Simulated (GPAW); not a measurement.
A run of GPAW 26.7.0 is set up as follows.

Contents of run.py:

```python
from ase.filters import FrechetCellFilter
from ase.io import read, write
from ase.optimize import BFGS
from gpaw import GPAW, PW, setup_paths

setup_paths.insert(0, '.')

atoms = read('POSCAR')

calc = GPAW(mode=PW(600),
            xc='GGA_X_SOGGA+GGA_C_PBE_SOL',
            kpts={'size': (6, 6, 3), 'gamma': True},
            occupations={'name': 'fermi-dirac', 'width': 0.05},
            nbands=18,
            convergence={'density': 1e-06, 'energy': 1e-06, 'eigenstates': 1e-10},
            maxiter=150,
            txt='gpaw.txt')
atoms.calc = calc
opt = BFGS(FrechetCellFilter(atoms), trajectory='relax.traj', logfile='-')
done = opt.run(fmax=0.02, steps=40)
calc.write('gs.gpw')
write('result.traj', atoms)
print('Converged:', done)
print('Cell:', atoms.cell.cellpar().round(4))
print('Volume:', round(atoms.get_volume(), 4))
print(atoms.get_scaled_positions().round(5))
```

Contents of POSCAR:

```
GaP
1.0
    3.8417188846      0.0000000000      0.0000000000
   -1.9208594423      3.3270261483      0.0000000000
    0.0000000000      0.0000000000      6.3329327300
Ga P
2 2
Direct
    0.3333333333      0.6666666667      0.0000544900
    0.6666666667      0.3333333333      0.5000544900
    0.3333333333      0.6666666667      0.3739455100
    0.6666666667      0.3333333333      0.8739455100
```

Potentials or basis: PAW data sets generated in the run's folder for this functional, pw.

The run is started by

```sh
$ gpaw-setup -f GGA_X_SOGGA+GGA_C_PBE_SOL Ga P
$ OMP_NUM_THREADS=1 python run.py
```

(1) Predict the relaxed cell.

(2) Predict the space group after relaxing (to 0.05 Å).

Results:

(1) a = 3.862 Å, b = 3.862 Å, c = 6.363 Å, α = 90.00°, β = 90.00°, γ = 120.00°.

(2) P6_3mc (No. 186).

Caveat: the real-space grid changes only in steps as the cell moves; an odd mesh through Γ misses points on the zone boundary, where band edges often lie.

Cost: the SOGGA cell relaxation behind this (4 atoms in its input) took 44 s (wall time) on one thread of Arm Neoverse V2. The host was shared, so the time is rough.
